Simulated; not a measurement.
**CsH at 31 GPa: from Born charge to LO–TO splitting and polaron coupling**

Theory: DFT PBE, scalar-relativistic, plane waves, PAW. Cutoff 420 eV, 6×6×6 k-points (Γ-centred), fixed occupations. No spin polarisation. Phonons by linear response, acoustic sum rule imposed.

The cell, relaxed at 31 GPa:
```cif
data_structure
_symmetry_space_group_name_H-M 'Pm-3m'
_symmetry_Int_Tables_number 221
_cell_length_a 3.1350
_cell_length_b 3.1350
_cell_length_c 3.1350
_cell_angle_alpha 90.000
_cell_angle_beta 90.000
_cell_angle_gamma 90.000
_cell_volume 30.81
loop_
_atom_site_label
_atom_site_type_symbol
_atom_site_symmetry_multiplicity
_atom_site_Wyckoff_symbol
_atom_site_fract_x
_atom_site_fract_y
_atom_site_fract_z
_atom_site_occupancy
Cs1 Cs 1 a 0.00000 0.00000 0.00000 1
H1 H 1 b 0.50000 0.50000 0.50000 1
```

Spin–orbit coupling is left out, which matters for heavy elements. Other phases may be more stable at this pressure. The run warned that the force constants aren't converged on this k mesh, so the frequencies and all that is formed from them are rough.

Linear response gives ν_TO = 845.4 cm⁻¹, Born charges ±1.223 e (positive on Cs) and ε∞ = 5.722. The primitive cell holds 30.811 Å³, and the masses are 132.905 and 1.008 amu.

Question: Find ν_LO and the static dielectric constant.

Answer: The long-wave field adds a restoring force: ω_LO² − ω_TO² = Z*²e²/(ε_vac ε∞ μV). In these units ν_LO² − ν_TO² = 4.92064×10⁷ Z*²/(μ V ε∞) cm⁻², with μ = m₁m₂/(m₁ + m₂) = 1.000 amu: 417550 cm⁻². So ν_LO = √(845.4² + 417550) = 1064.0 cm⁻¹, and the run gives 1064.0. Lyddane–Sachs–Teller then gives ε0 = ε∞ (ν_LO/ν_TO)² = 9.07, against 9.07 in the run (it forms both from the same three quantities, so the match checks the arithmetic only). Between ν_TO and ν_LO the dielectric function is negative and an undamped crystal reflects fully: a reststrahlen band from 9.4 to 11.8 μm.

Question: What do the Clausius–Mossotti polarisability and the Szigeti charge come to?

Answer: With the Lorentz local field, α = (3V/4π)(ε∞ − 1)/(ε∞ + 2) = 4.50 Å³ for the pair, and e_S = 3Z*/(ε∞ + 2) = 0.48 e. The Born charge includes the electrons' response to the dipole's own local field, and e_S takes that enhancement out. The Lorentz field assumes point-like polarisable ions, a poor picture once ε∞ is this large, since the electron clouds then overlap or are shared, so both numbers are formal here.

Question: How strongly does a slow electron couple to the LO mode?

Answer: For one isotropic parabolic band, Fröhlich's constant is α_F = (1/ε∞ − 1/ε0) √(m* Ry/ħω_LO), with Ry = 13.606 eV, ħω_LO = 131.9 meV and m* in free-electron masses: α_F = 0.0645 × 10.16 × √m* = 0.65 √m*. The band mass isn't part of this run; for m* = 0.1, 0.3 and 1 it gives 0.21, 0.36, 0.65. In weak coupling the polaron lies α_F ħω_LO below the band edge (47 meV at m* = 0.3) with a mass m*(1 + α_F/6); past α_F of about 5 or 6 that expansion fails. A semilocal functional's ε∞ tends to be too large, which taken alone lowers α_F.

This CsCl-type form isn't the usual stable structure of the compound at low pressure.

Time and hardware: the PBE phonon run behind this took 11 s of wall time on one thread (processor not recorded). The program was a development build.
